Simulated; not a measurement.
**BeSe: stress in a strained cell**

BeSe is deformed so: xy engineering shear strain of +1 %. What stress and forces result, by LAPW, PAW and all-electron datasets made for the crystal?

Program: an electronic-structure code. Level of theory: DFT PBE, scalar-relativistic. These are calculated values, not measurements.

2 further runs of the same task are left out: 2 that didn't finish. Runs told in other sessions of the task aren't counted.

### Step 1. The structure to begin with

It takes space group F-43m (No. 216, cubic). The conventional cell has a = 5.070 Å, b = 5.070 Å, c = 5.070 Å, α = 90.00°, β = 90.00°, γ = 90.00°. Be (site symmetry -43m) has 4 Se at 2.20 Å in its first shell of neighbours. Se (site symmetry -43m) is surrounded by 4 Be at 2.20 Å.

Coordinates:

```
CELL_PARAMETERS angstrom
0.00000 2.53500 2.53500
2.53500 0.00000 2.53500
2.53500 2.53500 0.00000
ATOMIC_POSITIONS crystal
Be 0.00000 0.00000 0.00000
Se 0.75000 0.75000 0.75000
```

Atoms are numbered in the order of the input: Be1, Se2.

### Step 2. The deformed structure

Space group F-43m before, Imm2 after.

### Step 3. LAPW, all electrons

Contents of input.yaml:

```yaml
crystal:
  lattice:
    - [0.012675, 2.535, 2.535]
    - [2.535, 0.012675, 2.535]
    - [2.547675, 2.547675, 0.0]
  atoms:
    - { symbol: Be, position: [0.0, 0.0, 0.0] }
    - { symbol: Se, position: [0.75, 0.75, 0.75] }
kpoints:
  mp_grid: { grid: [10, 10, 10] }
scf:
  occupations: { method: fermi_dirac, width: 0.02 }
hamiltonian:
  xc: pbe
  pseudopotentials: { kind: all_electron, lapw: { basis_error: 0.001 } }
output:
  forces: true
  stress: true
  eigenvalues: true
```

Run with:

```sh
> dft run input.yaml --threads 1 --pin off --max-ram 2048MiB --backend cpu --events-out ev --progress --plain --runs-dir out
```

The log of the run, shortened:

```text
LAPW: plane waves up to 8.272 Å⁻¹, error target 1.0e-3 eV per atom; small_component_spin mean_spin; Be in spheres of 0.902 Å, 4 of its electrons in bands, Dirac shells []; Se in spheres of 1.286 Å, 24 of its electrons in bands, Dirac shells []
[...]
Pseudopotentials: kind: all_electron
Pseudopotential: Be, LAPW, valence charge 4, Koelling and Harmon's equation, gaussian nucleus
Pseudopotential: Se, LAPW, valence charge 24, Koelling and Harmon's equation, gaussian nucleus
Functional definition: PBE
[...]
Crystal: 2 atoms, lattice volume = 32.580 Å³
Basis set: ecut = 260.6744044939044 eV, 331 PW (Γ), exchange–correlation at level 2
Bands: 18, of which v1, the nominal top of the filled ones, is band 14 counted from 1 (13 counted from 0)
Symmetry: 4 space group operations
Space group: Imm2 (ITA 44), of the structure as read, at distance tolerance 3.2e-5 Å
k-points: 171 of 1000 (time reversal used)
[...]
SCF iter   1: F=—  HF=-66529.255040 eV  |F-HF|=—  |Δ(HF+E_count)|=         —  Δρ=3.43e-2  dr2=4.63e-1  ethr=1.65e-3  ⟨swp⟩=2.0  Hψ=20642  notcnv=0
[...]
the basis was enlarged: its passes take 122.3 KiB over the memory plan, 1 of 1 planned eigensolver slots
[...]
SCF iter   6: F=-66529.137992 eV  HF=-66529.137992 eV  |F-HF|=2.92e-8  |Δ(HF+E_count)|=   1.52e-6  Δρ=1.16e-5  dr2=3.60e-8  ethr=1.65e-9  ⟨swp⟩=3.0  Hψ=9234  notcnv=0
[...]
SCF converged after 6 iterations
Free energy (F): -66529.137992 eV
[...]
E sigma→0 (E₀):  -66529.137992 eV
Fermi energy:    9.388804 eV
[...]
--- Forces (eV/Å), atoms counted from 1 ---
  atom   1  Be    -0.00000000    -0.00000000    -0.05709941
  atom   2  Se     0.00000000     0.00000000     0.05707027
[...]
--- Stress (GPa, compression-positive) ---
        5.364525      -0.922211       0.000000
       -0.922211       5.364525       0.000000
        0.000000       0.000000       5.357161
  P = ⅓ Tr σ = 5.3621 GPa (53.621 kbar)
--- Band table (eV; the first three rows and the last of 171) ---
  k-point 0: bands = ["-198.9487", "-138.4175", "-138.4165", "-138.4155", "-91.5452", "-38.6446", "-38.6442", "-38.6437", "-38.6372", "-38.6371", "-5.9714", "8.0974", "8.1175", "8.1397", "12.7883", "13.0602", "13.1587", "13.2053"]
[...]
```

It took 42 s on 1 thread of Arm Neoverse V1, shared host; peak memory 0.39 GiB.

In short: pressure 5.36 GPa; gap on the k mesh 2.51 eV; largest force 0.057 eV/Å.

### Step 4. Frozen-core PAW

input.yaml: that of step 3 with these lines changed.

```diff
@@ -14,3 +14,3 @@
   xc: pbe
-  pseudopotentials: { kind: all_electron, lapw: { basis_error: 0.001 } }
+  pseudopotentials: { kind: paw }
 output:
@@ -19 +19,6 @@
   eigenvalues: true
+  efg: { contact_densities: true }
+  write_density: true
+  write_potential: true
+  elf: true
+  volumetric_format: npy
```

Run with:

```sh
> dft run input.yaml --threads 1 --pin off --max-ram 2048MiB --backend cpu --events-out ev --progress --plain --runs-dir out
```

The log of the run:

```text
Engine: dft
Pseudopotentials: kind: paw
Pseudopotential: Be, paw, valence charge 2, recommended cutoff 420 eV (normal)
Pseudopotential: Se, paw, valence charge 16, recommended cutoff 420 eV (normal)
[... 1 set-up line as earlier in the session ...]
  parameter kappa = 0.804
  parameter beta = 0.06672455060314922
  exchange = pbe_x(kappa = kappa, mu = beta*pi^2/3)
  correlation = pbe_c(beta = beta)
Crystal: 2 atoms, lattice volume = 32.580 Å³
Basis set: ecut = 420 eV, 619 PW (Γ), exchange–correlation on 48×48×50 points (8 copies of the dense FFT grid, shifted against one another)
Bands: 13, of which v1, the nominal top of the filled ones, is band 9 counted from 1 (8 counted from 0)
[... 2 set-up lines as earlier in the session ...]
k-points: 171 of 1000 (time reversal used)
Non-local potential: Be, projectors of the file, l = 0: 2, l = 1: 2, l = 2: 1
Non-local potential: Se, projectors of the file, l = 0: 2, l = 1: 2, l = 2: 3, l = 3: 1
PAW form: soft (Blöchl's): semilocal exchange-correlation on the pseudo side does not see the compensation charge
PAW one-centre angular grid: Be, 110 points (default); XC on 64 Gauss nodes
PAW one-centre angular grid: Se, 590 points (default); XC on 64 Gauss nodes
Initial density: superposition of atomic densities (neutral atoms: chi_scale 0, normalization atom), corrected by the library's trained network
Initial wavefunctions: pseudopotential atomic-orbital guess
Functional: x = pbe(κ = 0.804, μ = 0.2195149727645171), c = pbe(β = 0.06672455060314922)
SCF iter   1: F=—  HF=-5563.402945 eV  |F-HF|=—  |Δ(HF+E_count)|=         —  Δρ=5.21e-4  dr2=6.47e-5  ethr=1.77e-3  ⟨swp⟩=6.2  Hψ=13825  notcnv=0
preconditioner: auto → none  [insulator: Δε(μ)=2.509 eV  Ē_g=12.413 eV  σ=0.020 eV  W_gap=1.00  n_scr=8 (ndim 8)  ℏωp=18.4 eV  f_vac=0.009  D(μ)=0.00/eV (n_scr^D=0)  ε∞_Penn≈3.2]
SCF iter   2: F=—  HF=-5563.402917 eV  |F-HF|=—  |Δ(HF+E_count)|=   2.78e-5  Δρ=4.18e-4  dr2=6.69e-5  ethr=3.59e-7  ⟨swp⟩=2.0  Hψ=5301  notcnv=0
SCF iter   3: F=—  HF=-5563.402909 eV  |F-HF|=—  |Δ(HF+E_count)|=   7.54e-6  Δρ=1.50e-4  dr2=3.93e-6  ethr=3.59e-7  ⟨swp⟩=3.0  Hψ=3766  notcnv=0
SCF iter   4: F=—  HF=-5563.402921 eV  |F-HF|=—  |Δ(HF+E_count)|=   1.19e-5  Δρ=6.65e-5  dr2=1.70e-6  ethr=2.18e-8  ⟨swp⟩=3.0  Hψ=3762  notcnv=0
SCF iter   5: F=—  HF=-5563.402921 eV  |F-HF|=—  |Δ(HF+E_count)|=   2.05e-7  Δρ=1.94e-5  dr2=1.57e-7  ethr=9.46e-9  ⟨swp⟩=2.2  Hψ=2962  notcnv=0
SCF iter   6: F=-5563.402921 eV  HF=-5563.402921 eV  |F-HF|=8.18e-9  |Δ(HF+E_count)|=   4.33e-8  Δρ=4.30e-6  dr2=8.73e-9  ethr=5.56e-10  ⟨swp⟩=8.5  Hψ=15352  notcnv=0
SCF 1 converged in 6 iterations: F = -5563.402921 eV  dr2 = 8.73e-9
SCF converged after 6 iterations
Free energy (F): -5563.402921 eV
Harris-Foulkes:  -5563.402921 eV  (|F-HF|=8.18e-9)
Internal energy: -5563.402921 eV  (E = F + TS)
E sigma→0 (E₀):  -5563.402921 eV
Fermi energy:    8.828289 eV
--- Per-component energies (eV) ---
  E_band       = -374.909767
  E_kinetic    = 140.662521
  E_local      = -2480.497194  (includes V_loc(G=0)·N_el)
  E_nonlocal   = -591.925909
  E_hartree    = 1229.034188
  E_xc         = -124.713366
  E_vxc        = -120.014790  (∫ρ·V_xc dr)
  E_paw        = -1970.255553  (= ΣΔE_a)
  E_vpaw       = 218.802093  (= ΣTr[D̂ρ^β])
  E_aug_tail   = -0.000580  (compensation charges beyond the density's cutoff)
  E_ewald      = -1765.707027
  E_smearing   = -0.000000  (= −TS)
  E_closure    = 0.000000  (closes the sum)
  Σ components = -5563.402921   (vs F -5563.402921, Δ=0.00e0)
--- Forces (eV/Å), atoms counted from 1 ---
  atom   1  Be    -0.00000000    -0.00000000    -0.05718979
  atom   2  Se     0.00000000     0.00000000     0.05718986
  max |Σ_I F_I| component: 6.82e-8 eV/Å
--- Stress (GPa, compression-positive) ---
        5.373367      -0.923270      -0.000000
       -0.923270       5.373367       0.000000
        0.000000       0.000000       5.366046
  P = ⅓ Tr σ = 5.3709 GPa (53.709 kbar)
--- PAW observables at the nuclei: V_zz in 10²¹ V/m², potentials from the cell's mean, atoms counted from 1 ---
  atom   1  Be V_zz =    +0.023194   η = 0.7940   by run symmetry: allowed
            electrostatic potential = -242.392877 V   contact ρ = 238.585493 e/Å³
  atom   2  Se V_zz =    -0.463907   η = 0.9949   by run symmetry: allowed
            electrostatic potential = -4709.809634 V   contact ρ = 262865.170503 e/Å³
--- Band table (eV; the first three rows and the last of 171) ---
  k-point 0: bands = ["-39.1966", "-39.1962", "-39.1957", "-39.1890", "-39.1889", "-6.5334", "7.5365", "7.5566", "7.5789", "12.2266", "12.4994", "12.5978", "12.6444"]
  k-point 1: bands = ["-39.1965", "-39.1961", "-39.1956", "-39.1890", "-39.1889", "-6.4291", "6.5865", "7.4033", "7.4288", "12.3139", "12.7983", "12.8898", "13.4443"]
  k-point 2: bands = ["-39.1963", "-39.1958", "-39.1953", "-39.1889", "-39.1889", "-6.1329", "4.8471", "7.0759", "7.0934", "12.2596", "13.2851", "13.3811", "15.2897"]
  k-point 170: bands = ["-39.1965", "-39.1945", "-39.1936", "-39.1895", "-39.1881", "-4.5799", "2.2524", "4.6908", "4.8011", "10.0904", "11.7483", "19.6260", "19.6587"]
```

Wall time 12 s (1 thread of Arm Neoverse V1, shared host); peak memory 0.39 GiB.

This run gives: pressure 5.37 GPa; gap on the k mesh 2.51 eV; largest force 0.057 eV/Å; Vzz Be1 0.02 (η = 0.79), Se2 -0.46 (η = 0.99) (10²¹ V/m²).

The fields are shown in the conventional cell of this run's space group, carried over from its grid by interpolation.

Density in a lattice plane of the grid's cell (edges 3.57 and 5.07 Å, at 0.000 of the third edge), which holds Be and Se.

Ten even steps from ' ' (0.02 e/Å³) to '@' (40.47 e/Å³):
```
                                
                                
              ......            
            ..==**==..          
            ::**@@**::          
            ..==**==..          
              ......            
                                
                                
                                
                                
                                
                                
                                
                                
                                
                                
                                
                                
                                
```
Columns run along the first of these edges and rows up along the second, over one cell in 16 and 20 even steps from the bottom left corner. Atoms in the plane (fractional): Be at (0.00, 0.00), Se at (0.50, 0.75).

ELF in the same plane.

Ten even steps from '0' (0.00) to '9' (0.90):
```
0037998888899730
0279999888999972
2489998767899984
3479986323689974
2368885202588863
1257886323688752
0136787666787631
0024678888876420
0012467888764210
0001246777642100
0000012343210000
0000000111000000
0000000000000000
1110000000000011
2211000000000112
3321100000001123
2222110000011222
0111111111111111
0001344444443100
0003677777776300
```
Columns run along the first of these edges and rows up along the second, over one cell in 16 and 20 even steps from the bottom left corner. Atoms in the plane (fractional): Be at (0.00, 0.00), Se at (0.50, 0.75).

Both are smooth fields of the valence electrons: close to the nuclei they are not physical.

Outside the cores ELF peaks at 0.90 on the Be–Se line, 1.0 Å from Be.

### Step 5. Datasets made for this crystal

input.yaml: that of step 4 with these lines changed.

```diff
@@ -14,3 +14,3 @@
   xc: pbe
-  pseudopotentials: { kind: paw }
+  pseudopotentials: { kind: all_electron, datasets: crystal }
 output:
@@ -20,5 +20 @@
   efg: { contact_densities: true }
-  write_density: true
-  write_potential: true
-  elf: true
-  volumetric_format: npy
```

Run with:

```sh
> dft run input.yaml --threads 1 --pin off --max-ram 2048MiB --backend cpu --events-out ev --progress --plain --runs-dir out
```

The log of the run, shortened:

```text
[...]
[... 1 set-up line as earlier in the session ...]
Pseudopotential: Be, paw, valence charge 2, recommended cutoff 220 eV (normal), Koelling and Harmon's equation, gaussian nucleus
Pseudopotential: Se, paw, valence charge 16, recommended cutoff 220 eV (normal), Koelling and Harmon's equation, gaussian nucleus
[... 1 set-up line as earlier in the session ...]
[...]
Crystal: 2 atoms, lattice volume = 32.580 Å³
Basis set: ecut = 220 eV, 259 PW (Γ), exchange–correlation on 40×40×40 points (8 copies of the dense FFT grid, shifted against one another)
Bands: 8, of which v1, the nominal top of the filled ones, is band 4 counted from 1 (3 counted from 0)
[... 2 set-up lines as earlier in the session ...]
k-points: 171 of 1000 (time reversal used)
[...]
--- Forces (eV/Å), atoms counted from 1 ---
  atom   1  Be    -0.00000000    -0.00000000    -0.05713569
  atom   2  Se     0.00000000     0.00000000     0.05712814
[...]
--- Stress (GPa, compression-positive) ---
        5.356668      -0.922465      -0.000000
       -0.922465       5.356668       0.000000
       -0.000000       0.000000       5.349319
  P = ⅓ Tr σ = 5.3542 GPa (53.542 kbar)
  It holds what live shells' own plane waves past their cutoff add
--- PAW observables at the nuclei: V_zz in 10²¹ V/m², potentials from the cell's mean, atoms counted from 1 ---
  atom   1  Be V_zz =    -0.019921   η = 0.9890   by run symmetry: allowed
            electrostatic potential = -242.468106 V   contact ρ = 238.617770 e/Å³
  atom   2  Se V_zz =    -0.478825   η = 0.9843   by run symmetry: allowed
            electrostatic potential = -4709.752545 V   contact ρ = 262935.613577 e/Å³
--- Band table (eV; the first three rows and the last of 171) ---
  k-point 0: bands = ["-5.9713", "8.0975", "8.1176", "8.1398", "12.7887", "13.0602"]
[...]
```

It took 14 s on 1 thread of Arm Neoverse V1, shared host; peak memory 0.48 GiB.

This run gives: pressure 5.35 GPa; gap on the k mesh 2.51 eV; largest force 0.057 eV/Å; Vzz Be1 -0.02 (η = 0.99), Se2 -0.48 (η = 0.98) (10²¹ V/m²).

### Step 6. Side by side

Stress (GPa, compression positive):

| method | xx | yy | zz | yz | xz | xy |
| --- | --- | --- | --- | --- | --- | --- |
| LAPW | 5.36 | 5.36 | 5.36 | 0.00 | 0.00 | -0.92 |
| PAW | 5.37 | 5.37 | 5.37 | 0.00 | 0.00 | -0.92 |
| crystal datasets | 5.36 | 5.36 | 5.35 | 0.00 | 0.00 | -0.92 |

Forces (eV/Å):

| atom | LAPW x | LAPW y | LAPW z | PAW x | PAW y | PAW z | crystal datasets x | crystal datasets y | crystal datasets z |
| --- | --- | --- | --- | --- | --- | --- | --- | --- | --- |
| Be1 | 0.000 | 0.000 | -0.057 | 0.000 | 0.000 | -0.057 | 0.000 | 0.000 | -0.057 |
| Se2 | 0.000 | 0.000 | 0.057 | 0.000 | 0.000 | 0.057 | 0.000 | 0.000 | 0.057 |

```
          method  pressure (GPa)  gap on the k mesh (eV)  largest force (eV/Å)  Vzz Be1 (10²¹ V/m²)  Vzz Se2 (10²¹ V/m²)  SCF cycles, by the record's count  time
            LAPW            5.36                    2.51                 0.057                    –                    –                                  6  42 s
             PAW            5.37                    2.51                 0.057                 0.02                -0.46                                  6  12 s
crystal datasets            5.35                    2.51                 0.057                -0.02                -0.48                                  7  14 s
```

### Step 7. Summary of results

```
                                 quantity                                           value
                                 pressure  LAPW 5.36, PAW 5.37, crystal datasets 5.35 GPa
largest shear or deviatoric stress (LAPW)                                        0.92 GPa
```

What this shows: The largest part of the stress beyond the pressure is 0.92 GPa in size, in the xy component; the atoms are carried along and not relaxed. No run of the undeformed cell stands beside it, so pressure and stress hold what the given cell had before the change, as far as its symmetry allows. PAW: stress within 0.01 GPa of LAPW, forces within 1 meV/Å. Crystal datasets: stress within 0.01 GPa of LAPW, forces within 1 meV/Å.
